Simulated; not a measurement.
## Hg3AsS4Cl — coordination and 33S quadrupole coupling

Cell: a refined structure from the COD whose atoms were relaxed with PBE, the cell held.

Space group P6_3mc (No. 186); a = 7.4310, c = 9.0030 Å, γ = 120.00°.

```csv
site,Wyckoff,site symmetry,x,y,z
Hg,6c,.m.,0.4964,0.9929,0.2451
As,2a,3m.,0.0000,0.0000,0.2255
S9,6c,.m.,0.2971,0.1485,0.3658
S15,2b,3m.,0.3333,0.6667,0.1013
Cl,2b,3m.,0.6667,0.3333,0.0280
```

One atom of each set is listed.

The numbers come from a DFT calculation (PBE, plane waves and PAW, scalar-relativistic, 420 eV cutoff, Γ-centred 5×5×3 k-points, Fermi–Dirac smearing 0.02 eV).

Q(33S) = -69.40 mb.

Problem. Rank these S sites by |C_Q|, smallest first.
A. S15: 3 Hg at 2.47 Å
B. S9: 1 As at 2.29 Å, 2 Hg at 2.54 Å

Solution. A (5.78 MHz, η = 0.00), B (15.7 MHz, η = 0.61).

An axis of threefold or higher order runs through S15, so V_zz lies along it and η is zero. At S9 V_zz points along its shortest bond, to As (within 10°). Like point charges on the first shell alone (each adding as 1/d³) would give the same order.

Without spin–orbit coupling the gradients at and beside Hg can be off by some per cent, at some sites by more.

Cost: the run behind this (18 atoms in its input) needed 2.2 min (wall time) on one thread of AMD EPYC 7R13 (Zen 3). The command was `dft run input.yaml --threads 1 --pin off --max-ram 3072MiB --backend cpu --events-out ev --progress --plain --runs-dir out`. The host was shared, and the program was a development build.
